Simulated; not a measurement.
# LaGaO3: one run, from forces to fields

The system is LaGaO3, a database entry, slightly rescaled. Wanted, at the geometry given: gap or metal, charges, bonding, and the stress on the cell.

Computed, not measured: unnamed code, DFT, PBE, no spin polarisation, plane waves, PAW.

### Step 1. The structure

It takes space group R-3c (No. 167, trigonal). Conventional cell: a = 5.574 Å, b = 5.574 Å, c = 13.509 Å, α = 90.00°, β = 90.00°, γ = 120.00°. Around Ga (site symmetry -3) lie 6 O at 1.99 Å. O (site symmetry 2) is surrounded by 2 Ga at 1.99 Å and 3 La at 2.48 to 2.78 Å. Around La (site symmetry 32) lie 9 O at 2.48 to 2.78 Å.

As a file:

```
Ga O La
1.0
     2.78714    1.60915    4.50294
    -2.78714    1.60915    4.50294
     0.00000   -3.21830    4.50294
Ga O La
2 6 2
Direct
  0.00000 0.00000 0.00000
  0.50000 0.50000 0.50000
  0.80480 0.69520 0.25000
  0.25000 0.80480 0.69520
  0.69520 0.25000 0.80480
  0.19520 0.30480 0.75000
  0.75000 0.19520 0.30480
  0.30480 0.75000 0.19520
  0.25000 0.25000 0.25000
  0.75000 0.75000 0.75000
```

It is a restart: the density comes from an earlier run on this cell.

### Step 2. The run

The input, input.yaml:

```yaml
crystal:
  lattice:
    - [2.787136, 1.609156, 4.502942]
    - [-2.787136, 1.609156, 4.502942]
    - [0.0, -3.218302, 4.502942]
  atoms:
    - { symbol: Ga, position: [0.0, 0.0, 0.0] }
    - { symbol: Ga, position: [0.5, 0.5, 0.5] }
    - { symbol: O, position: [0.8048, 0.6952, 0.25] }
    - { symbol: O, position: [0.25, 0.8048, 0.6952] }
    - { symbol: O, position: [0.6952, 0.25, 0.8048] }
    - { symbol: O, position: [0.1952, 0.3048, 0.75] }
    - { symbol: O, position: [0.75, 0.1952, 0.3048] }
    - { symbol: O, position: [0.3048, 0.75, 0.1952] }
    - { symbol: La, position: [0.25, 0.25, 0.25] }
    - { symbol: La, position: [0.75, 0.75, 0.75] }
  symmetry: { tolerance: 0.0003 }
kpoints:
  mp_grid: { grid: [6, 6, 6], shift: [0, 0, 0] }
  band_path:
    path:
      - [0.0, 0.0, 0.0]
      - [0.5, 0.5, 0.5]
      - [0.74819781, 0.25180219, 0.5]
      - [0.5, -0.25180219, 0.25180219]
      - [0.5, 0.0, 0.0]
      - [0.0, 0.0, 0.0]
      - [0.3759011, -0.3759011, 0.0]
      - [0.6240989, 0.0, 0.3759011]
      - [0.5, 0.0, 0.5]
      - [0.0, 0.0, 0.0]
    npoints: 6
magnetization:
  spin_polarized: false
scf:
  occupations: { method: fermi_dirac }
  lower_state_search: "off"
  max_iter: 200
hamiltonian:
  pseudopotentials: { kind: paw }
  xc: pbe
basis:
  ecutwfc: 420
  fft_grid_basis: typed
output:
  forces: true
  stress: true
  eigenvalues: true
  bader: true
  populations: true
  elf: true
  write_potential: true
  volumetric_format: npy
  dos:
    e_range: [-12, 8]
    de: 0.05
    projected: { site_lists: { Ga: [Ga], La: [La], O: [O] } }
checkpoint:
  read: saved_state
```

The program printed:

```text
Warning: crystal.lattice misses the space group found at crystal.symmetry.tolerance 3.0e-4 in a digit that the deck types, which is why this is a warning: making the lattice exact moves one of its numbers by a whole unit of that number's last typed decimal, or more. The operation that it misses by the most changes a squared length by the fraction 1.71e-6. The run uses the lattice that is a stretch of the typed one, with no rotation, onto the one that keeps every operation to a double's rounding (on a very oblique basis the stretch itself rounds by more); the deck's lattice vector that moved farthest moved by 2.97e-6 Å. To run the lattice as typed, set crystal.symmetry.tolerance under 1.71e-6, the least fraction by which an operation that the lattice misses changes a squared length (the same key also sets how far an atom may lie from its image, so lowering it can lose operations that the atoms keep only within it), or set crystal.symmetry.detect: false (a key that needs symmetry detection or time reversal refuses this as the deck is read). crystal.lattice made exact, in Å and degrees: [[2.7871350879009555, 1.609154859934297, 4.502941404407549], [-2.7871350879009555, 1.609154859934297, 4.502941404407549], [0.0, -3.218304719867776, 4.502943191187677]]. Pasted over the deck's crystal.lattice, beside positions in fractional coordinates, it runs the same cell (given as lengths and angles, that cell in the form's own orientation, a rigid turn of the misfit's size from the one run here, for which a checkpoint.post_process_only pass over this run's state can be refused: where this run relaxes nothing, give such a pass this deck's own crystal.lattice, as typed; behind a relaxation, as crystal.lattice, the state's own cell, identity.cell in its checkpoint.json), and a matrix so pasted ends this notice, except on a very skew basis of the lattice, where the rounding of the pasted numbers themselves can read as a misfit: the cell is then moved again, and that move is told again. The lattice as run is in this notice's lattice.as_run_ang field (Run.prep()["deck_notices"] in Python, the deck_notice line of an events file, deck_notices of dft run --dry-run=json, or deck_notices in record.json in the deck's checkpoint.write directory).
Warning: checkpoint.read: basis.xc_grid differs: saved 1, current 2 (points along each axis for each point of the dense box; where the key is left out runs that use forces, runs that use the stress, dielectric runs by a finite field, finite-displacement phonons, runs of phonons.displacement_patterns under a GGA or a meta-GGA, phonons by method: dfpt, dielectric runs by the response, runs on support functions, runs on PAW files under a meta-GGA or a hybrid on one, runs at kind: all_electron or under a hybrid on a GGA, runs under a text's formulas of a gradient, and runs on PAW files that evaluate rPW86 or Becke's exchange or LYP's correlation can take a finer level, which can go by the root key accuracy; a number is taken as typed: the saved number, typed, holds this deck to the state's level, where the deck is accepted there); the SCF iterates at this deck's level from the saved density; a trajectory continued from that state goes on on another energy surface; basis.xc_grid: 1, typed and accepted, keeps it on the saved one
Warning: RAYON_NUM_THREADS=1 ignored (pool sized by the plan → 1); use --threads N
La: projections on atomic orbitals take those of the free atom [Kr 4d10] 4f0 5s2 5p6 5d1 6s2, of charge +0.00 (hamiltonian.pseudopotentials.projection_atoms); the dataset's partial waves leave at most 1.9e-5 of an orbital's norm unspanned inside its sphere
Engine: dft, x86_64-unknown-linux-gnu
Pseudopotentials: kind: paw
Pseudopotential: Ga, paw, valence charge 13, recommended cutoff 420 eV (normal), Ga.paw
Pseudopotential: O, paw, valence charge 6, recommended cutoff 420 eV (normal), O.paw
Pseudopotential: La, paw, valence charge 11, recommended cutoff 420 eV (normal), La.paw
Functional definition: PBE
  parameter kappa = 0.804
  parameter beta = 0.06672455060314922
  exchange = pbe_x(kappa = kappa, mu = beta*pi^2/3)
  correlation = pbe_c(beta = beta)
Crystal: 10 atoms, lattice volume = 121.172 Å³
Basis set: ecut = 420 eV, 2391 PW (Γ), exchange–correlation on 80×80×80 points (8 copies of the dense FFT grid, shifted against one another)
Bands: 52, of which v1, the nominal top of the filled ones, is band 42 counted from 1 (41 counted from 0)
Symmetry: 12 space group operations
Space group: R-3c (ITA 167), of the structure as read, at distance tolerance 1.5e-3 Å
k-points: 32 of 216
Non-local potential: Ga, projectors of the file, l = 0: 2, l = 1: 2, l = 2: 3, l = 3: 1
Non-local potential: O, projectors of the file, l = 0: 2, l = 1: 2, l = 2: 1
Non-local potential: La, projectors of the file, l = 0: 3, l = 1: 2, l = 2: 2, l = 3: 3
PAW form: soft (Blöchl's): semilocal exchange-correlation on the pseudo side does not see the compensation charge
PAW one-centre angular grid: Ga, 590 points (default); XC on 64 Gauss nodes
PAW one-centre angular grid: O, 110 points (default); XC on 64 Gauss nodes
PAW one-centre angular grid: La, 590 points (default); XC on 64 Gauss nodes
Initial density: read from a saved state, or passed on in memory by an earlier SCF of this step, an earlier step, the calling program or the single point that the run made first
Initial wavefunctions: pseudopotential atomic-orbital guess
Functional: x = pbe(κ = 0.804, μ = 0.2195149727645171), c = pbe(β = 0.06672455060314922)
iter 1 solved again at ethr=2.21e-7 eV; its pass at ethr=3.10e-3 eV (dr2=1.86e-4 eV) is discarded
SCF iter   1: F=—  HF=-23482.395784 eV  |F-HF|=—  |Δ(HF+E_count)|=         —  Δρ=6.45e-4  dr2=1.69e-4  ethr=2.21e-7  ⟨swp⟩=4.8  Hψ=11782  notcnv=0
preconditioner: auto → Resta (q_TF=auto, 2.567 Å⁻¹)  ε∞=5.8  [insulator: Δε(μ)=3.447 eV  Ē_g=14.155 eV  σ=0.100 eV  W_gap=1.00  n_scr=26 (ndim 8)  ℏωp=30.9 eV  f_vac=0.000  D(μ)=0.00/eV (n_scr^D=0)  ε∞_Penn≈5.8]
SCF iter   2: F=—  HF=-23482.396521 eV  |F-HF|=—  |Δ(HF+E_count)|=   7.37e-4  Δρ=3.47e-4  dr2=5.90e-5  ethr=2.01e-7  ⟨swp⟩=2.0  Hψ=2519  notcnv=0
SCF iter   3: F=—  HF=-23482.396767 eV  |F-HF|=—  |Δ(HF+E_count)|=   2.46e-4  Δρ=1.23e-4  dr2=1.28e-5  ethr=7.02e-8  ⟨swp⟩=2.0  Hψ=2551  notcnv=0
SCF iter   4: F=—  HF=-23482.396779 eV  |F-HF|=—  |Δ(HF+E_count)|=   1.18e-5  Δρ=3.36e-5  dr2=5.22e-7  ethr=1.52e-8  ⟨swp⟩=2.0  Hψ=2941  notcnv=0
SCF iter   5: F=-23482.396781 eV  HF=-23482.396781 eV  |F-HF|=8.82e-9  |Δ(HF+E_count)|=   2.58e-6  Δρ=5.46e-6  dr2=3.17e-8  ethr=1.19e-10  ⟨swp⟩=10.1  Hψ=12109  notcnv=0
SCF 1 converged in 5 iterations: F = -23482.396781 eV  dr2 = 3.17e-8
NSCF: frozen V_eff on 55 k-points
SCF converged after 5 iterations
Free energy (F): -23482.396781 eV
Harris-Foulkes:  -23482.396781 eV  (|F-HF|=8.82e-9)
Internal energy: -23482.396781 eV  (E = F + TS)
E sigma→0 (E₀):  -23482.396781 eV
Entropy (-TS):   -0.000000 eV (-0.000 meV/atom)
Fermi energy:    12.780431 eV
--- Per-component energies (eV) ---
  E_band       = 99.535273
  E_kinetic    = 1670.206312
  E_local      = -6012.703841  (includes V_loc(G=0)·N_el)
  E_nonlocal   = 1348.455631
  E_hartree    = 2636.565079
  E_xc         = -859.464500
  E_vxc        = -977.198163  (∫ρ·V_xc dr)
  E_paw        = -15781.740848  (= ΣΔE_a)
  E_vpaw       = -1202.384254  (= ΣTr[D̂ρ^β])
  E_aug_tail   = 0.014460  (compensation charges beyond the density's cutoff)
  E_ewald      = -6483.729074
  E_smearing   = -0.000000  (= −TS)
  E_closure    = 0.000000  (closes the sum)
  Σ components = -23482.396781   (vs F -23482.396781, Δ=0.00e0)
--- Forces (eV/Å), atoms counted from 1 ---
  atom   1  Ga     0.00000000     0.00000000     0.00000000
  atom   2  Ga     0.00000000     0.00000000    -0.00000000
  atom   3  O      0.27634246     0.00000000     0.00000000
  atom   4  O     -0.13817123     0.23931959    -0.00000009
  atom   5  O     -0.13817123    -0.23931959     0.00000009
  atom   6  O     -0.27634246    -0.00000000    -0.00000000
  atom   7  O      0.13817123    -0.23931959     0.00000009
  atom   8  O      0.13817123     0.23931959    -0.00000009
  atom   9  La    -0.00000000     0.00000000    -0.00000000
  atom  10  La    -0.00000000    -0.00000000     0.00000000
  max |Σ_I F_I| component: 6.48e-17 eV/Å
--- Stress (GPa, compression-positive) ---
       -0.515730      -0.000000      -0.000000
       -0.000000      -0.515730       0.000000
        0.000000       0.000000      -0.396795
  P = ⅓ Tr σ = -0.4761 GPa (-4.761 kbar)
--- Band table (eV; the first three rows and the last of 32) ---
  k-point 0: bands = ["-19.4937", "-19.3361", "-6.7805", "-5.8380", "-5.8380", "-5.7583", "-5.7583", "-5.5157", "-3.5584", "-3.2929", "-3.2929", "-3.0541", "-2.8889", "-2.8889", "-1.9050", "-1.9050", "-1.6036", "-1.5891", "-1.5891", "-1.5728", "-1.5634", "-1.5634", "-0.6865", "-0.6865", "3.0870", "6.7082", "6.7082", "6.8593", "8.9990", "9.0177", "9.0177", "9.4345", "9.7211", "9.7211", "10.0321", "10.3116", "10.3116", "10.5720", "10.5720", "10.6703", "10.6703", "10.7153", "14.3006", "15.0044", "15.0044", "15.2825", "15.2825", "15.3113", "15.3915", "15.4890", "15.5050", "15.5691"]
  k-point 1: bands = ["-19.4819", "-19.3455", "-6.8302", "-6.0292", "-5.8826", "-5.8080", "-5.6949", "-5.5454", "-3.4690", "-3.2700", "-3.0825", "-2.9967", "-2.8556", "-2.7830", "-1.8407", "-1.8394", "-1.6040", "-1.5907", "-1.5828", "-1.5810", "-1.5733", "-1.5643", "-0.7711", "-0.7678", "3.3250", "6.3124", "6.8910", "7.0264", "8.6560", "8.9398", "8.9405", "9.2249", "9.4244", "9.7517", "9.8586", "10.2020", "10.2305", "10.3851", "10.5089", "10.5686", "10.6319", "10.6922", "14.7159", "15.0746", "15.0888", "15.2669", "15.2822", "15.3046", "15.3840", "15.4502", "15.4913", "15.5220"]
  k-point 2: bands = ["-19.4506", "-19.3719", "-6.8660", "-6.4293", "-5.9237", "-5.8764", "-5.6402", "-5.5908", "-3.3072", "-3.2057", "-2.9018", "-2.8625", "-2.6165", "-2.5520", "-1.6643", "-1.6556", "-1.6207", "-1.6049", "-1.5899", "-1.5864", "-1.5665", "-1.5540", "-1.0074", "-0.9949", "3.9413", "5.5061", "7.3998", "7.4948", "8.1544", "8.7041", "8.7184", "8.8829", "8.9075", "9.2196", "9.4790", "9.6748", "9.9438", "10.3123", "10.4633", "10.4927", "10.6852", "10.6933", "15.1775", "15.2000", "15.2384", "15.2462", "15.3128", "15.3410", "15.4055", "15.4281", "15.4578", "15.4714"]
  k-point 31: bands = ["-19.4098", "-19.4098", "-6.5905", "-6.5905", "-5.8980", "-5.8980", "-5.8980", "-5.8980", "-2.9175", "-2.9175", "-2.9175", "-2.9175", "-2.5735", "-2.5735", "-1.6338", "-1.6338", "-1.5945", "-1.5945", "-1.5945", "-1.5945", "-1.3051", "-1.3051", "-1.3051", "-1.3051", "4.8204", "4.8204", "8.2379", "8.2379", "8.2379", "8.2379", "8.3404", "8.3404", "9.0735", "9.0735", "9.0735", "9.0735", "9.9108", "9.9108", "10.3427", "10.3427", "10.3427", "10.3427", "15.2826", "15.2826", "15.3015", "15.3015", "15.3015", "15.3015", "15.4436", "15.4436", "15.4842", "15.4842"]
--- Löwdin populations: 10 sites ---
  site symbol       q [e]
     0     Ga     12.1328
     1     Ga     12.1328
     2      O      6.6273
     3      O      6.6273
     4      O      6.6273
     5      O      6.6273
     6      O      6.6273
     7      O      6.6273
     8     La      9.8582
     9     La      9.8582
  spilling = 0.003030 (of n_electrons = 84.000000)
--- Bader charges: 10 sites ---
  site symbol  charge [e]  shift [e]
     0     Ga      1.9031     0.0112
     1     Ga      1.9031     0.0112
     2      O     -1.3316     0.0037
     3      O     -1.3316     0.0037
     4      O     -1.3316     0.0037
     5      O     -1.3316     0.0037
     6      O     -1.3316     0.0037
     7      O     -1.3316     0.0037
     8     La      2.0917     0.0001
     9     La      2.0917     0.0001
  estimated error of the sums over rays = 2.6e-4 e
```

Wall time 80 s (1 thread, shared host); peak memory 0.68 GiB.

### Step 3. How far from equilibrium

The largest forces, with each atom's nearest neighbour:

```tsv
atom	force (eV/Å)	nearest	distance (Å)	direction
O3	0.276	Ga1	1.99	(others are as near)
O6	0.276	Ga1	1.99	(others are as near)
O8	0.276	Ga2	1.99	(others are as near)
O4	0.276	Ga1	1.99	(others are as near)
O5	0.276	Ga1	1.99	(others are as near)
O7	0.276	Ga1	1.99	(others are as near)
```

Diagonalising the stress gives -0.52, -0.52, -0.40 GPa, so P = -0.48 GPa (positive in compression).

### Step 4. Bands along the path

From bands.tsv, levels at the corners of the path, in eV from the valence-band top on the mesh:

```tsv
point	band 40	band 41	band 42	band 43	band 44	band 45
Γ	-0.19	-0.19	-0.14	3.44	4.15	4.15
T	-0.51	-0.51	-0.51	4.43	4.43	4.44
H2	-0.65	-0.42	-0.42	4.37	4.37	4.44
H0	-0.65	-0.42	-0.42	4.37	4.37	4.44
L	-0.40	-0.15	-0.15	4.35	4.35	4.39
Γ	-0.19	-0.19	-0.14	3.44	4.15	4.15
S0	-0.75	-0.66	-0.01	4.35	4.36	4.39
S2	-0.75	-0.66	-0.01	4.35	4.36	4.39
F	-0.78	-0.25	0.00	4.34	4.35	4.37
Γ	-0.19	-0.19	-0.14	3.44	4.15	4.15
```

The same bands between the corners:

```
distance (1/Å)  band 42  band 43
          0.00    -0.14     3.44
          0.23    -0.32     3.97
          0.47    -0.41     4.38
          0.70    -0.51     4.43
          0.88    -0.40     4.39
          1.07    -0.40     4.37
          1.26    -0.42     4.37
          1.45    -0.06     4.35
          1.64    -0.06     4.35
          1.83    -0.42     4.37
          2.02    -0.24     4.37
          2.21    -0.15     4.36
          2.40    -0.15     4.35
          2.63    -0.16     4.32
          2.86    -0.16     3.86
          3.09    -0.14     3.44
          3.37    -0.15     4.03
          3.65    -0.04     4.35
          3.94    -0.01     4.35
          4.10    -0.13     4.36
          4.26    -0.13     4.36
          4.43    -0.01     4.35
          4.52    -0.01     4.34
          4.62    -0.01     4.34
          4.71     0.00     4.34
          4.98    -0.07     4.34
          5.24    -0.17     4.02
          5.51    -0.14     3.44
```

### Step 5. Density of states

States per cell by energy window, from dos.tsv and pdos.tsv (tetrahedra; eV from the Fermi level):

```tsv
from	to	total	La d	O p
-10.0	-9.0	0.21	0.00	0.12
-9.0	-8.0	1.01	0.03	0.59
-8.0	-7.0	1.91	0.09	1.15
-7.0	-6.0	1.20	0.08	0.81
-6.0	-5.0	3.77	0.27	2.72
-5.0	-4.0	6.57	0.60	4.96
-4.0	-3.0	9.58	0.81	7.92
-3.0	-2.0	11.48	0.43	10.38
-2.0	-1.0	0.28	0.01	0.26
-1.0	0.0	0.00	0.00	0.00
0.0	1.0	0.00	0.00	0.00
1.0	2.0	0.03	0.00	0.00
```

On the mesh the valence top lies at -1.92 eV and the conduction bottom at 1.52 eV on this scale. The bands computed are complete only to about 2.7 eV above the Fermi level.

### Step 6. How the electrons are shared

Gathered by element (positive charge: electrons given up): Löwdin charges also hold the electrons that the projection spills.

```tsv
element	atoms	Bader charge (e)	Bader volume (Å³)	Löwdin charge (e)
Ga	2	+1.90	7.0	+0.87
O	6	-1.33	11.9	-0.63
La	2	+2.09	17.9	+1.14
```

Löwdin charges rest on a small set of atomic orbitals that misses 0.3 % of the electrons, so they need not add up to the cell's charge and can differ from Bader's even in sign.

### Step 7. Real-space fields

Maps in the plane spanned by a and c at height 0.750 along b (axes of the input's cell), one cell: a runs left to right (17 points from zero), c bottom to top (17 points), 60° apart. Inside the augmentation spheres the fields are the smooth ones.

Valence density. Ten steps from '0' (0.08 e/Å³) to '9' (7.22 e/Å³), finer at the low end (step k begins (100^(k/10) - 1)/99 of the way up):
```
11222111245554210
02344210246666520
12567531146666652
12589863136666664
22479974224666665
31257885312566665
30024665310246665
20002343210023443
00001222211111221
00222222112343210
01345432123566420
11468753113589752
21369985312589974
32258997411368975
32236897520135665
22123566431112443
11111233333322122
```

ELF. Ten even steps from '0' (0.00) to '9' (0.88):
```
01231011148897200
13687410169889930
05899961179625992
14997896159700597
21897698318940299
50489889503997799
50047898510389999
30002455310015887
00010111101221121
01454211113676300
02788741115899841
02799985115998983
11697488403896796
31388359710598788
31159889830169997
21115899720014776
11111256322321132
```

Atoms within 0.2 Å of the plane, in fractions of a and c: O at (0.30, 0.20), La at (0.75, 0.75).

Scans along the contacts give these minima of the density:

```tsv
contact	length (Å)	minimum at (fraction)	density (e/Å³)	ELF
Ga1–O3	1.988	deep in a PAW sphere	–	–
La9–O3	2.482	0.55	0.373	0.21
```

### Step 8. Outcome

```
                                      quantity                          value
                                 largest force                0.276 eV/Å on O
                                      pressure                       -0.5 GPa
formation energy (elements from separate runs)                  -2.63 eV/atom
                           gap (mesh and path)              3.44 eV, indirect
                              least direct gap                        3.58 eV
                                 Bader charges  Ga +1.90, O -1.33, La +2.09 e
```

It is gapped: 3.44 eV, with the least direct gap at 3.58 eV; within 0.7 eV of the edges the states project mainly on O p (92 %) below and Ga s (38 %), La f (19 %) and O s (18 %) above. A semilocal functional usually gives too small a gap. La loses most charge (+2.09 e on average) and O gains most (-1.33 e). At -0.5 GPa the volume is near equilibrium. With forces up to 0.28 eV/Å (on O), a relaxation would move the atoms.
